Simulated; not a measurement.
# TiAl: where the heat goes in a short trajectory

Method: DFT PBE, scalar-relativistic, plane waves, PAW. The runs took a 420 eV cutoff, a shifted (0.5, 0.5, 0.5 steps) 2×2×2 mesh and Fermi–Dirac smearing (0.1 eV). The mesh is coarse. No spin polarisation.

16 atoms start on the lattice sites below (V = 267.3 Å³, 1.04 times the source cell's; static pressure -3.57 GPa, largest force component 0.00 eV/Å) with velocities drawn for 1200 K; Langevin thermostat aiming at the same temperature, at which the real crystal may have melted, fixed cell, 111 steps of 6 fs.

```xyz
16
Lattice="0.0000 0.0000 6.4418 6.4418 0.0000 0.0000 0.0000 6.4418 0.0000" Properties=species:S:1:pos:R:3 pbc="T T T"
Ti    0.0000    0.0000    0.0000
Ti    0.0000    0.0000    3.2209
Ti    0.0000    3.2209    0.0000
Ti    0.0000    3.2209    3.2209
Ti    3.2209    0.0000    0.0000
Ti    3.2209    0.0000    3.2209
Ti    3.2209    3.2209    0.0000
Ti    3.2209    3.2209    3.2209
Al    1.6104    1.6104    1.6104
Al    1.6104    1.6104    4.8313
Al    1.6104    4.8313    1.6104
Al    1.6104    4.8313    4.8313
Al    4.8313    1.6104    1.6104
Al    4.8313    1.6104    4.8313
Al    4.8313    4.8313    1.6104
Al    4.8313    4.8313    4.8313
```

```csv
t (fs),T (K),kinetic energy (meV/atom),potential energy over the first frame (meV/atom),P with the kinetic part (GPa)
0.0,1125,145.4,0.0,-2.64
48.0,1113,143.9,126.8,1.11
96.0,1339,173.1,150.6,2.53
144.0,1092,141.1,163.8,2.89
192.0,1386,179.1,126.3,2.02
240.0,846,109.4,130.1,1.68
288.0,1470,190.1,111.3,1.77
336.0,777,100.5,176.1,3.20
384.0,1087,140.5,73.3,0.62
432.0,1402,181.2,113.8,1.96
480.0,1322,170.9,132.8,1.94
528.0,1042,134.7,109.0,1.14
576.0,1036,133.9,111.0,1.65
624.0,1041,134.5,65.6,0.31
```

T counts 3N degrees of freedom. Means over every step of the second half, not only the rows shown: T = 1108 K, kinetic energy 143.2 meV/atom, potential energy 115.8 meV/atom, P = 1.67 GPa.

**Question.** Does the potential energy follow equipartition for harmonic vibrations?

**Answer.** In a harmonic crystal each vibration holds as much potential as kinetic energy on average; T is counted on all 3N degrees of freedom here, and the thermostat also drives the centre of mass, which has no potential energy, so the share is (N − 1)/N of the kinetic energy, 134.3 meV/atom. The run has 115.8, a ratio of 0.86. That is near one, as for a crystal vibrating about its sites. The time step adds a little: a Verlet scheme lowers a mode's mean kinetic energy against its potential energy by the factor 1 − (ωΔt)²/4. So short a run gives a rough mean. Electronic entropy is part of the potential energy at this smearing.

**Question.** Split the rise of pressure into the kinetic part and the rest. Can a thermal Grüneisen parameter be estimated?

**Answer.** The program counts the kinetic part as N k_B T/V = 0.92 GPa. The pressure lies 5.24 GPa over the static one in all, so the forces add 4.33 GPa. For a harmonic mode with ω ∝ V^(−γ) and an amplitude that scales with the cell, the forces add (2γ − 2/3)U/V, which needs no equipartition; when U equals the kinetic energy K, this and the kinetic part 2K/(3V) sum to the Mie–Grüneisen γE_th/V. With U = N × 115.8 meV, γ = 1/3 + V ΔP_forces/(2U) = 2.28, for harmonic vibrations a mean over the modes weighted by their potential energy, for uniform scaling of the cell (in a layered or otherwise anisotropic crystal this differs from γ under hydrostatic pressure). Most solids fall between 1 and 3, and tetrahedral, framework and layered ones often lower; anharmonic motion and pressure swings in a cell of 16 atoms make this value uncertain by tenths or more. The mean pressure differs by 1.1 GPa between the two halves of this window, worth 0.5 in γ, so slow motion isn't averaged out and the value is a rough guess.

Cost: 1 run of about 8.2 core-minutes (earlier runs that led there not counted), on Intel Xeon 6975P-C (Granite Rapids) (shared hosts).